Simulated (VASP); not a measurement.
# SnS (F-43m) in VASP: a series of runs

The runs below take SnS through single point, with PBEsol.

Program: VASP 6.6.1. These are calculated values, not measurements. Logs are shortened: lines on timing, memory, paths and dates and some standing lists are left out, and cuts for length are marked.

### Step 1. The crystal as given

It takes space group F-43m (No. 216, cubic). Conventional cell: a = 6.530 Å, b = 6.530 Å, c = 6.530 Å, α = 90.00°, β = 90.00°, γ = 90.00°. Sn (site symmetry -43m) is surrounded by 4 S at 2.83 Å. S (site symmetry -43m) is surrounded by 4 Sn at 2.83 Å.

Measurements of this composition are mostly on another form, of space group No. 62.

### Step 2. Single point, PBEsol, spin-orbit coupling, no magnetisation

Contents of INCAR:

```
SYSTEM = SnS
PREC = Accurate
ENCUT = 520
EDIFF = 1E-7
ISMEAR = 0
SIGMA = 0.02
LREAL = .False.
LASPH = .True.
NELM = 100
ALGO = Normal
ISIF = 2
LWAVE = .False.
LCHARG = .False.
LNONCOLLINEAR = .True.
MAGMOM = 0 0 0 0 0 0
LORBIT = 11
LSORBIT = .True.
GGA_COMPAT = .False.
GGA = PS
NBANDS = 36
```

Contents of KPOINTS:

```
regular mesh
0
Gamma
  5 5 5
  0 0 0
```

Contents of POSCAR:

```
SnS
1.0
    0.0000000000      3.2651420000      3.2651420000
    3.2651420000      0.0000000000      3.2651420000
    3.2651420000      3.2651420000      0.0000000000
Sn S
1 1
Direct
    0.0000000000      0.0000000000      0.0000000000
    0.2500000000      0.2500000000      0.2500000000
```

Potentials or basis: VASP PAW PBE potentials, release 64 (Sn_d, S).

The run is started by

```sh
> cat potpaw_PBE.64/Sn_d/POTCAR potpaw_PBE.64/S/POTCAR > POTCAR
> mpirun -np 1 vasp_ncl > vasp.out
```

OUTCAR:

```text
SYSTEM = SnS
   PREC = Accurate
   ENCUT = 520
   EDIFF = 1E-7
   ISMEAR = 0
   LREAL = .False.
   LASPH = .True.
   NELM = 100
   ISIF = 2
   LNONCOLLINEAR = .True.
   LORBIT = 11
   LSORBIT = .True.
   GGA = PS

 Found     14 irreducible k-points:

 Following reciprocal coordinates:
            Coordinates               Weight
  0.000000  0.000000  0.000000      1.000000
  0.200000  0.000000  0.000000      4.000000
 -0.200000  0.000000  0.000000      4.000000
  0.400000  0.000000  0.000000      4.000000
 -0.400000  0.000000  0.000000      4.000000
  0.200000  0.200000  0.000000      6.000000
   k-points           NKPTS =     14   k-points in BZ     NKDIM =     14   number of bands    NBANDS=     36
   number of dos      NEDOS =    301   number of ions     NIONS =      2
   total plane-waves  NPLWV =  46656
   dimension x,y,z NGX =    36 NGY =   36 NGZ =   36
   dimension x,y,z NGXF=    72 NGYF=   72 NGZF=   72
   ions per type =               1   1
   NGX,Y,Z   is equivalent  to a cutoff of  12.96, 12.96, 12.96 a.u.
   NGXF,Y,Z  is equivalent  to a cutoff of  25.92, 25.92, 25.92 a.u.
 SYSTEM =  SnS
   PREC   = accura    normal or accurate (medium, high low for compatibility)
   ISTART =      0    job   : 0-new  1-cont  2-samecut
   ICHARG =      2    charge: 1-file 2-atom 10-const
   ISPIN  =      1    spin polarized calculation?
   LNONCOLLINEAR =      T non collinear calculations
   LSORBIT =      T    spin-orbit coupling
   LASPH  =      T    aspherical Exc in radial PAW
   ENCUT  =  520.0 eV  38.22 Ry    6.18 a.u.   8.59  8.59  8.59*2*pi/ulx,y,z
   NELM   =    100;   NELMIN=  2; NELMDL= -5     # of ELM steps
   EDIFF  = 0.1E-06   stopping-criterion for ELM
   LREAL  =      F    real-space projection
   EDIFFG = 0.1E-05   stopping-criterion for IOM
   NSW    =      0    number of steps for IOM
   IBRION =     -1    ionic relax: 0-MD 1-quasi-New 2-CG
   NFREE  =      0    steps in history (QN), initial steepest desc. (CG)
   ISIF   =      2    stress and relaxation
   ISYM   =      2    0-nonsym 1-usesym 2-fastsym
   POTIM  = 0.5000    time-step for ionic-motion
   TEBEG  =    0.0;   TEEND  =   0.0 temperature during run
   PSTRESS=    0.0 pullay stress
   NELECT =      20.0000    total number of electrons
   NUPDOWN=      -1.0000    fix difference up-down
   EMIN   =  10.00;   EMAX   =-10.00  energy-range for DOS
   EFERMI =   0.00;   METHOD = LEGACY
   ISMEAR =     0;   SIGMA  =   0.02  broadening in eV -4-tet -1-fermi 0-gaus
   EFERMI_NEDOS =   21; number of points for ismear=-14 and -15
   IALGO  =     38    algorithm
   IMIX   =      4    mixing-type and parameters
     AMIX     =   0.40;   BMIX     =  1.00
     AMIX_MAG =   1.60;   BMIX_MAG =  1.00
  volume/ion in A,a.u.               =      34.81       234.91
  Fermi-wavevector in a.u.,A,eV,Ry     =   1.080205  2.041291 15.875854  1.166842
  Thomas-Fermi vector in A             =   2.216190
   LORBIT       =     11    0 simple, 1 ext, 2 COOP (PROOUT), +10 PAW based schemes
[... 263 lines left out ...]
  energy-cutoff  :      520.00
  volume of cell :       69.62
      direct lattice vectors                 reciprocal lattice vectors
     0.000000000  3.265142000  3.265142000    -0.153132697  0.153132697  0.153132697
     3.265142000  0.000000000  3.265142000     0.153132697 -0.153132697  0.153132697
     3.265142000  3.265142000  0.000000000     0.153132697  0.153132697 -0.153132697

 POSITION                                       TOTAL-FORCE (eV/Angst)
 -----------------------------------------------------------------------------------
      0.00000      0.00000      0.00000         0.000000      0.000000      0.000000
      1.63257      1.63257      1.63257        -0.000000     -0.000000     -0.000000
 -----------------------------------------------------------------------------------
    total drift:                               -0.000000     -0.000000     -0.000000

  FREE ENERGIE OF THE ION-ELECTRON SYSTEM (eV)
  ---------------------------------------------------
  free  energy   TOTEN  =        -8.8714294777 eV

  energy  without entropy=       -8.8714294777  energy(sigma->0) =       -8.87142948

 Spin-Orbit-Coupling matrix elements

 Ion:    1  E_soc:     -0.0819052
 l=   1
     0.0000000    -0.0075103    -0.0075103
    -0.0075103     0.0000000    -0.0075103
    -0.0075103    -0.0075103     0.0000000
 l=   2
     0.0000000    -0.0012388     0.0000000    -0.0012388    -0.0049018
    -0.0012388     0.0000000    -0.0036763    -0.0012388    -0.0012254
     0.0000000    -0.0036763     0.0000000    -0.0036763     0.0000000
    -0.0012388    -0.0012388    -0.0036763     0.0000000    -0.0012254
    -0.0049018    -0.0012254     0.0000000    -0.0012254     0.0000000
 l=   3
     0.0000000     0.0000000     0.0000000     0.0000000     0.0000000     0.0000000     0.0000000
     0.0000000     0.0000000     0.0000000     0.0000000     0.0000000     0.0000000     0.0000000
     0.0000000     0.0000000     0.0000000     0.0000000     0.0000000     0.0000000     0.0000000
     0.0000000     0.0000000     0.0000000     0.0000000     0.0000000     0.0000000     0.0000000
     0.0000000     0.0000000     0.0000000     0.0000000     0.0000000     0.0000000     0.0000000
     0.0000000     0.0000000     0.0000000     0.0000000     0.0000000     0.0000000     0.0000000
     0.0000000     0.0000000     0.0000000     0.0000000     0.0000000     0.0000000     0.0000000

 Ion:    2  E_soc:     -0.0032613
 l=   1
     0.0000000    -0.0005436    -0.0005436
    -0.0005436     0.0000000    -0.0005436
    -0.0005436    -0.0005436     0.0000000
 l=   2
     0.0000000     0.0000000     0.0000000     0.0000000     0.0000000
     0.0000000     0.0000000     0.0000000     0.0000000     0.0000000
     0.0000000     0.0000000     0.0000000     0.0000000     0.0000000
     0.0000000     0.0000000     0.0000000     0.0000000     0.0000000
     0.0000000     0.0000000     0.0000000     0.0000000     0.0000000
 l=   3
     0.0000000     0.0000000     0.0000000     0.0000000     0.0000000     0.0000000     0.0000000
     0.0000000     0.0000000     0.0000000     0.0000000     0.0000000     0.0000000     0.0000000
     0.0000000     0.0000000     0.0000000     0.0000000     0.0000000     0.0000000     0.0000000
     0.0000000     0.0000000     0.0000000     0.0000000     0.0000000     0.0000000     0.0000000
     0.0000000     0.0000000     0.0000000     0.0000000     0.0000000     0.0000000     0.0000000
     0.0000000     0.0000000     0.0000000     0.0000000     0.0000000     0.0000000     0.0000000
     0.0000000     0.0000000     0.0000000     0.0000000     0.0000000     0.0000000     0.0000000

 total charge

# of ion       s       p       d       tot
------------------------------------------
    1        1.413   0.632   9.975  12.021
    2        1.365   2.275   0.000   3.639
--------------------------------------------------
tot          2.778   2.907   9.975  15.660

 magnetization (x)

# of ion       s       p       d       tot
------------------------------------------
    1        0.000  -0.000   0.000  -0.000
    2        0.000   0.000   0.000   0.000
--------------------------------------------------
tot          0.000  -0.000   0.000  -0.000

 magnetization (y)

# of ion       s       p       d       tot
------------------------------------------
    1        0.000  -0.000  -0.000   0.000
    2        0.000   0.000   0.000   0.000
--------------------------------------------------
tot          0.000  -0.000  -0.000   0.000

 magnetization (z)

# of ion       s       p       d       tot
------------------------------------------
    1        0.000   0.000   0.000   0.000
    2        0.000  -0.000   0.000  -0.000
--------------------------------------------------
tot          0.000  -0.000   0.000  -0.000
```

OSZICAR:

```text
N       E                     dE             d eps       ncg     rms          rms(c)
DAV:   1     0.185249728663E+03    0.18525E+03   -0.89879E+03  1076   0.129E+03
DAV:   2     0.208202370638E+02   -0.16443E+03   -0.15600E+03  1008   0.393E+02
DAV:   3    -0.776658425730E+01   -0.28587E+02   -0.27750E+02  1172   0.134E+02
DAV:   4    -0.931658165702E+01   -0.15500E+01   -0.15441E+01  1240   0.340E+01
DAV:   5    -0.936445074390E+01   -0.47869E-01   -0.47858E-01  1356   0.604E+00    0.563E+00
DAV:   6    -0.887067284674E+01    0.49378E+00   -0.98591E-01  1404   0.599E+00    0.363E+00
DAV:   7    -0.887255010114E+01   -0.18773E-02   -0.13857E-01  1096   0.168E+00    0.206E+00
DAV:   8    -0.887155050368E+01    0.99960E-03   -0.17882E-02  1268   0.109E+00    0.294E-01
DAV:   9    -0.887079670533E+01    0.75380E-03   -0.31752E-03  1348   0.414E-01    0.157E-01
DAV:  10    -0.887108017142E+01   -0.28347E-03   -0.66307E-04  1240   0.126E-01    0.773E-02
DAV:  11    -0.887141961412E+01   -0.33944E-03   -0.38362E-04  1112   0.906E-02    0.220E-02
DAV:  12    -0.887142511437E+01   -0.55003E-05   -0.28802E-05  1144   0.300E-02    0.535E-03
DAV:  13    -0.887142807765E+01   -0.29633E-05   -0.45277E-06  1120   0.163E-02    0.424E-03
DAV:  14    -0.887142949295E+01   -0.14153E-05   -0.23802E-06  1156   0.814E-03    0.166E-03
DAV:  15    -0.887142947771E+01    0.15239E-07   -0.11202E-07  1132   0.311E-03
   1 F= -.88714295E+01 E0= -.88714295E+01  d E =-.123638E-31  mag=     0.0000     0.0000    -0.0000
```

stdout:

```text
POSCAR found type information on POSCAR SnS
 POSCAR found :  2 types and       2 ions
 scaLAPACK will be used
 -----------------------------------------------------------------------------
|                                                                             |
|                                                                             |
|     You enforced a specific xc type in the INCAR file but a different       |
|     I HOPE YOU KNOW WHAT YOU ARE DOING!                                     |
|                                                                             |
 -----------------------------------------------------------------------------

 LDA part: xc-table for (Slater+PW92), standard interpolation
 POSCAR, INCAR and KPOINTS ok, starting setup
 FFT: planning ... GRIDC
 FFT: planning ... GRID_SOFT
 FFT: planning ... GRID
 WAVECAR not read
 entering main loop
```

Run time: 2.1 min. Hardware: 1 thread of Intel Xeon Platinum 8375C at 2.90GHz (Ice Lake), shared host; peak memory 0.39 GiB.

The run converged, but some of its settings lie outside the range that counts as converged, so its numbers aren't taken as properties of the crystal.

What came out:

```yaml
Free_energy: -8.8714 eV
Pressure: -1.8 GPa
Valence_electrons_inside_the_program's_atomic_spheres: Sn 12.02; S 3.64
```

Caveat: the PAW data sets were made with another functional, which shifts forces and pressure a little.

### Step 3. Single point, PBEsol, spin-orbit coupling, no magnetisation

Edit INCAR of step 2 so:

```diff
@@ -2,3 +2,3 @@
 PREC = Accurate
-ENCUT = 520
+ENCUT = 400
 EDIFF = 1E-7
```

Contents of KPOINTS:

```
regular mesh
0
Gamma
  6 6 6
  0 0 0
```

POSCAR is that of step 2.

Potentials or basis: VASP PAW PBE potentials, release 64 (Sn_d, S).

The run is started by

```sh
> cat potpaw_PBE.64/Sn_d/POTCAR potpaw_PBE.64/S/POTCAR > POTCAR
> mpirun -np 1 vasp_ncl > vasp.out
```

OUTCAR:

```text
SYSTEM = SnS
   PREC = Accurate
   ENCUT = 400
   EDIFF = 1E-7
   ISMEAR = 0
   LREAL = .False.
   LASPH = .True.
   NELM = 100
   ISIF = 2
   LNONCOLLINEAR = .True.
   LORBIT = 11
   LSORBIT = .True.
   GGA = PS

 Found     22 irreducible k-points:

 Following reciprocal coordinates:
            Coordinates               Weight
  0.000000  0.000000  0.000000      1.000000
  0.166667  0.000000  0.000000      4.000000
 -0.166667  0.000000  0.000000      4.000000
  0.333333  0.000000  0.000000      4.000000
 -0.333333  0.000000  0.000000      4.000000
  0.500000  0.000000  0.000000      4.000000
   k-points           NKPTS =     22   k-points in BZ     NKDIM =     22   number of bands    NBANDS=     36
   number of dos      NEDOS =    301   number of ions     NIONS =      2
   total plane-waves  NPLWV =  27000
[... 357 lines left out ...]
     0.0000000     0.0000000     0.0000000     0.0000000     0.0000000     0.0000000     0.0000000
     0.0000000     0.0000000     0.0000000     0.0000000     0.0000000     0.0000000     0.0000000
     0.0000000     0.0000000     0.0000000     0.0000000     0.0000000     0.0000000     0.0000000
     0.0000000     0.0000000     0.0000000     0.0000000     0.0000000     0.0000000     0.0000000
     0.0000000     0.0000000     0.0000000     0.0000000     0.0000000     0.0000000     0.0000000
     0.0000000     0.0000000     0.0000000     0.0000000     0.0000000     0.0000000     0.0000000

 total charge

# of ion       s       p       d       tot
------------------------------------------
    1        1.414   0.632   9.975  12.021
    2        1.365   2.274   0.000   3.638
--------------------------------------------------
tot          2.779   2.906   9.975  15.659

 magnetization (x)

# of ion       s       p       d       tot
------------------------------------------
    1       -0.000   0.000  -0.000  -0.000
    2        0.000  -0.000   0.000  -0.000
--------------------------------------------------
tot         -0.000  -0.000  -0.000  -0.000

 magnetization (y)

# of ion       s       p       d       tot
------------------------------------------
    1        0.000   0.000  -0.000  -0.000
    2        0.000  -0.000   0.000  -0.000
--------------------------------------------------
tot          0.000  -0.000  -0.000  -0.000

 magnetization (z)

# of ion       s       p       d       tot
------------------------------------------
    1       -0.000  -0.000  -0.000  -0.000
    2        0.000  -0.000   0.000  -0.000
--------------------------------------------------
tot         -0.000  -0.000  -0.000  -0.000
```

OSZICAR:

```text
N       E                     dE             d eps       ncg     rms          rms(c)
DAV:   1     0.165430073183E+03    0.16543E+03   -0.78168E+03  1668   0.109E+03
DAV:   2     0.167728467229E+02   -0.14866E+03   -0.14032E+03  1640   0.335E+02
DAV:   3    -0.810561792124E+01   -0.24878E+02   -0.24252E+02  1896   0.123E+02
DAV:   4    -0.932543298631E+01   -0.12198E+01   -0.12161E+01  1912   0.306E+01
DAV:   5    -0.936421394081E+01   -0.38781E-01   -0.38774E-01  2268   0.530E+00    0.563E+00
DAV:   6    -0.886902269332E+01    0.49519E+00   -0.10030E+00  2224   0.601E+00    0.361E+00
DAV:   7    -0.887092905635E+01   -0.19064E-02   -0.14142E-01  1748   0.165E+00    0.207E+00
DAV:   8    -0.887018030721E+01    0.74875E-03   -0.19169E-02  1980   0.112E+00    0.321E-01
DAV:   9    -0.886924820334E+01    0.93210E-03   -0.36356E-03  2152   0.438E-01    0.156E-01
DAV:  10    -0.886953530143E+01   -0.28710E-03   -0.68536E-04  1920   0.129E-01    0.766E-02
DAV:  11    -0.886988311660E+01   -0.34782E-03   -0.39088E-04  1768   0.892E-02    0.218E-02
DAV:  12    -0.886988913157E+01   -0.60150E-05   -0.30422E-05  1820   0.305E-02    0.541E-03
DAV:  13    -0.886989193986E+01   -0.28083E-05   -0.45188E-06  1792   0.163E-02    0.428E-03
DAV:  14    -0.886989341302E+01   -0.14732E-05   -0.25145E-06  1792   0.858E-03    0.173E-03
DAV:  15    -0.886989340304E+01    0.99785E-08   -0.12829E-07  1748   0.328E-03
   1 F= -.88698934E+01 E0= -.88698934E+01  d E =-.660395E-15  mag=    -0.0000    -0.0000     0.0000
```

stdout:

```text
POSCAR found type information on POSCAR SnS
 POSCAR found :  2 types and       2 ions
 scaLAPACK will be used
 -----------------------------------------------------------------------------
|                                                                             |
|                                                                             |
|     You enforced a specific xc type in the INCAR file but a different       |
|     I HOPE YOU KNOW WHAT YOU ARE DOING!                                     |
|                                                                             |
 -----------------------------------------------------------------------------

 LDA part: xc-table for (Slater+PW92), standard interpolation
 POSCAR, INCAR and KPOINTS ok, starting setup
 FFT: planning ... GRIDC
 FFT: planning ... GRID_SOFT
 FFT: planning ... GRID
 WAVECAR not read
 entering main loop
```

Wall time 2.3 min (1 thread of Intel Xeon Platinum 8375C at 2.90GHz (Ice Lake), shared host); peak memory 0.29 GiB.

The run converged, but some of its settings lie outside the range that counts as converged, so its numbers aren't taken as properties of the crystal.

What came out:

```yaml
Free_energy: -8.8699 eV
Pressure: -1.8 GPa
Valence_electrons_inside_the_program's_atomic_spheres: Sn 12.02; S 3.64
```

Caveat: the PAW data sets were made with another functional, which shifts forces and pressure a little.

### Step 4. Single point, PBEsol, spin-orbit coupling, no magnetisation

Edit INCAR of step 3 so:

```diff
@@ -3,3 +3,3 @@
 ENCUT = 400
-EDIFF = 1E-7
+EDIFF = 1E-4
 ISMEAR = 0
```

KPOINTS is that of step 3.

POSCAR is that of step 3.

The run is started by

```sh
> cat potpaw_PBE.64/Sn_d/POTCAR potpaw_PBE.64/S/POTCAR > POTCAR
> mpirun -np 1 vasp_ncl > vasp.out
```

It took 68 s on 1 thread of Intel Xeon Platinum 8375C at 2.90GHz (Ice Lake), shared host; peak memory 0.29 GiB.

The run converged, but some of its settings lie outside the range that counts as converged, so its numbers aren't taken as properties of the crystal.

What came out:

```
Free energy                                           : -8.8699 eV
Pressure                                              : -1.7 GPa
Valence electrons inside the program's atomic spheres : Sn 12.02; S 3.64
```

Caveat: the PAW data sets were made with another functional, which shifts forces and pressure a little.

### Step 5. Single point, PBEsol, spin-orbit coupling, no magnetisation

Edit INCAR of step 4 so:

```diff
@@ -1,5 +1,5 @@
 SYSTEM = SnS
-PREC = Accurate
+PREC = Normal
 ENCUT = 400
-EDIFF = 1E-4
+EDIFF = 1E-7
 ISMEAR = 0
```

KPOINTS is that of step 4.

POSCAR is that of step 4.

The run is started by

```sh
> cat potpaw_PBE.64/Sn_d/POTCAR potpaw_PBE.64/S/POTCAR > POTCAR
> mpirun -np 1 vasp_ncl > vasp.out
```

Run time: 57 s. Hardware: 1 thread of Intel Xeon Platinum 8375C at 2.90GHz (Ice Lake), shared host; peak memory 0.22 GiB.

These settings aren't checked as converged: the numbers below hold their error.

Results:

```
Free energy                                           : -8.8698 eV
Pressure                                              : -1.8 GPa
Valence electrons inside the program's atomic spheres : Sn 12.02; S 3.64
```

Caveat: the PAW data sets were made with another functional, which shifts forces and pressure a little.
